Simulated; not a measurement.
# CdMoO4: from the listed structure to its properties

This session takes CdMoO4 and sets out to find the equilibrium cell and repeat the electronic structure at other levels of theory.

Method: DFT PBE, scalar-relativistic, plane waves, PAW.

## Step 1: The starting structure

Symmetry: I4_1/a, No. 88, tetragonal system. The conventional cell has a = 5.156 Å, b = 5.156 Å, c = 11.196 Å, α = 90.00°, β = 90.00°, γ = 90.00°. Cd (site symmetry -4) has 8 O at 2.40 to 2.44 Å as nearest neighbours. Mo (site symmetry -4) has 4 O at 1.75 Å as nearest neighbours. O (site symmetry 1) has 1 Mo at 1.75 Å and 2 Cd at 2.40 to 2.44 Å as nearest neighbours.

Coordinates:

```
Cd Mo O
1.0
    -2.57800    2.57800    5.59800
     2.57800   -2.57800    5.59800
     2.57800    2.57800   -5.59800
Cd Mo O
2 2 8
Direct
  0.75000 0.25000 0.50000
  0.00000 0.00000 0.00000
  0.25000 0.75000 0.50000
  0.50000 0.50000 0.00000
  0.00810 0.90710 0.58100
  0.65710 0.57610 0.39900
  0.32610 0.42710 0.41900
  0.17710 0.25810 0.60100
  0.74190 0.34290 0.91900
  0.09290 0.67390 0.10100
  0.42390 0.82290 0.08100
  0.57290 0.99190 0.89900
```

Source of the structure: the Crystallography Open Database.

## Step 2: Probe: one point at the start

input.yaml

```yaml
crystal:
  lattice:
    - [-2.578, 2.578, 5.598]
    - [2.578, -2.578, 5.598]
    - [2.578, 2.578, -5.598]
  atoms:
    - { symbol: Cd, position: [0.75, 0.25, 0.5] }
    - { symbol: Cd, position: [0.0, 0.0, 0.0] }
    - { symbol: Mo, position: [0.25, 0.75, 0.5] }
    - { symbol: Mo, position: [0.5, 0.5, 0.0] }
    - { symbol: O, position: [0.0081, 0.9071, 0.581] }
    - { symbol: O, position: [0.6571, 0.5761, 0.399] }
    - { symbol: O, position: [0.3261, 0.4271, 0.419] }
    - { symbol: O, position: [0.1771, 0.2581, 0.601] }
    - { symbol: O, position: [0.7419, 0.3429, 0.919] }
    - { symbol: O, position: [0.0929, 0.6739, 0.101] }
    - { symbol: O, position: [0.4239, 0.8229, 0.081] }
    - { symbol: O, position: [0.5729, 0.9919, 0.899] }
basis:
  ecutwfc: 420
kpoints:
  mp_grid: { grid: [6, 6, 6] }
hamiltonian:
  xc: pbe
scf:
  occupations: { method: gaussian, width: 0.1 }
output:
  forces: true
  stress: true
  eigenvalues: true
```

Run with:

```console
$ dft run input.yaml --threads 8 --pin off --max-ram 22528MiB --backend cpu --events-out ev --progress --plain --runs-dir out
```

Output:

```text
[... 36 lines left out ...]
SCF 1 converged in 7 iterations: F = -30961.112937 eV  dr2 = 1.75e-8
SCF converged after 7 iterations
Free energy (F): -30961.112937 eV
Harris-Foulkes:  -30961.112937 eV  (|F-HF|=5.21e-9)
Internal energy: -30961.112937 eV  (E = F + TS)
E sigma→0 (E₀):  -30961.112937 eV
Fermi energy:    10.094844 eV
--- Per-component energies (eV) ---
  E_band       = -1267.654512
  E_kinetic    = 3294.267012
  E_local      = -11451.632272  (includes V_loc(G=0)·N_el)
  E_nonlocal   = 740.670119
  E_hartree    = 4729.799928
  E_xc         = -1306.523943
  E_vxc        = -1648.458440  (∫ρ·V_xc dr)
  E_paw        = -15838.483443  (= ΣΔE_a)
  E_vpaw       = -1662.111291  (= ΣTr[D̂ρ^β])
  E_aug_tail   = 0.019717  (compensation charges beyond the density's cutoff)
  E_ewald      = -11129.230054
  E_smearing   = -0.000000  (= −TS)
  E_closure    = -0.000000  (closes the sum)
  Σ components = -30961.112937   (vs F -30961.112937, Δ=0.00e0)
--- Forces (eV/Å), atoms counted from 1 ---
  atom   1  Cd     0.00000000    -0.00000000    -0.00000000
  atom   2  Cd    -0.00000000     0.00000000     0.00000000
  atom   3  Mo    -0.00000000    -0.00000000    -0.00000000
  atom   4  Mo     0.00000000    -0.00000000     0.00000000
  atom   5  O      1.22618421    -0.70172235    -1.01645580
  atom   6  O      0.70172235     1.22618421    -1.01645580
  atom   7  O     -1.22618421     0.70172235    -1.01645580
  atom   8  O     -0.70172235    -1.22618421    -1.01645580
  atom   9  O     -1.22618421     0.70172235     1.01645580
  atom  10  O     -0.70172235    -1.22618421     1.01645580
  atom  11  O      1.22618421    -0.70172235     1.01645580
  atom  12  O      0.70172235     1.22618421     1.01645580
  max |Σ_I F_I| component: 1.11e-15 eV/Å
--- Stress (GPa, compression-positive) ---
       11.632195      -0.000000      -0.000000
        0.000000      11.632195      -0.000000
       -0.000000      -0.000000      11.657053
  P = ⅓ Tr σ = 11.6405 GPa (116.405 kbar)
--- Band table (eV; the first three rows and the last of 36) ---
  k-point 0: bands = ["-90.9768", "-90.9767", "-52.0800", "-52.0800", "-52.0796", "-52.0796", "-52.0598", "-52.0586", "-51.9703", "-51.9672", "-26.3682", "-26.3682", "-26.3579", "-26.3579", "-26.3178", "-26.2734", "-8.5455", "-7.6369", "-7.4789", "-7.3587", "-7.3587", "-7.2894", "-7.2085", "-7.2085", "2.4741", "2.4741", "2.5153", "2.6374", "2.8360", "2.8832", "2.8985", "2.9599", "2.9964", "2.9964", "3.9203", "3.9212", "4.7492", "4.7746", "4.7746", "4.7827", "4.8742", "5.4349", "5.4349", "5.9341", "5.9850", "6.0751", "6.6473", "6.6473", "7.8068", "7.8068", "7.8185", "7.8185", "7.8410", "7.8566", "8.3423", "8.5743", "8.7899", "8.7899", "11.3625", "12.8775", "12.9218", "13.2816", "13.5842", "15.1022", "15.1022", "15.3145", "15.3145"]
  k-point 1: bands = ["-90.9768", "-90.9767", "-52.0800", "-52.0800", "-52.0797", "-52.0797", "-52.0597", "-52.0587", "-51.9700", "-51.9674", "-26.3684", "-26.3677", "-26.3602", "-26.3588", "-26.3134", "-26.2756", "-8.4284", "-7.6080", "-7.5008", "-7.4294", "-7.4116", "-7.3557", "-7.2242", "-7.1506", "2.4855", "2.5129", "2.5159", "2.6617", "2.7944", "2.8716", "2.9096", "2.9344", "2.9823", "2.9879", "4.0047", "4.1421", "4.3787", "4.4436", "4.8351", "4.9787", "5.0432", "5.3042", "5.6049", "5.6978", "6.2523", "6.4141", "6.7210", "6.8277", "7.2796", "7.4804", "7.6413", "7.8829", "7.9962", "8.0779", "8.4408", "8.4547", "8.5542", "8.7991", "11.7805", "12.9222", "12.9588", "13.2519", "13.5209", "14.9081", "15.0158", "15.2323", "15.2703"]
  k-point 2: bands = ["-90.9768", "-90.9767", "-52.0799", "-52.0799", "-52.0798", "-52.0797", "-52.0595", "-52.0589", "-51.9695", "-51.9680", "-26.3684", "-26.3661", "-26.3643", "-26.3611", "-26.3032", "-26.2821", "-8.1409", "-7.6467", "-7.5931", "-7.5329", "-7.4363", "-7.3490", "-7.2795", "-7.1792", "2.5624", "2.5680", "2.5999", "2.6482", "2.7391", "2.7922", "2.8804", "2.9888", "2.9936", "3.0307", "3.9870", "4.0647", "4.3803", "4.5235", "4.6171", "4.8861", "5.4635", "5.5441", "5.7158", "5.8096", "6.4575", "6.6232", "6.6916", "6.7372", "7.0965", "7.2171", "7.5258", "7.5475", "7.8646", "8.1795", "8.2224", "8.3714", "8.4101", "8.6262", "12.5534", "13.0957", "13.1516", "13.2917", "13.5127", "14.8625", "14.9847", "15.2326", "15.3994"]
  k-point 35: bands = ["-90.9768", "-90.9768", "-52.0801", "-52.0801", "-52.0795", "-52.0795", "-52.0592", "-52.0592", "-51.9687", "-51.9687", "-26.3761", "-26.3761", "-26.3500", "-26.3500", "-26.2957", "-26.2957", "-8.1401", "-8.1401", "-7.3659", "-7.3659", "-7.3589", "-7.3589", "-7.2001", "-7.2001", "2.5347", "2.5347", "2.6535", "2.6535", "2.8035", "2.8035", "2.8664", "2.8664", "2.9829", "2.9829", "4.0855", "4.0855", "4.5076", "4.5076", "4.6776", "4.6776", "5.4184", "5.4184", "5.6061", "5.6061", "6.4482", "6.4482", "6.8634", "6.8634", "6.9872", "6.9872", "7.3511", "7.3511", "8.5462", "8.5462", "8.6054", "8.6054", "8.7232", "8.7232", "11.7213", "11.7213", "13.1945", "13.1945", "14.5804", "14.5804", "14.7607", "14.7607", "15.6521"]
```

Wall time 2.2 s (8 threads of Arm Neoverse V2, shared host); peak memory 0.91 GiB.

Read-out: pressure 11.6 GPa, largest force 1.74 eV/Å, gap on this mesh 2.53 eV. With stress or forces this large, a rough relaxation on a coarse mesh goes ahead of the careful one.

(Part 1 of 4 ends here.)
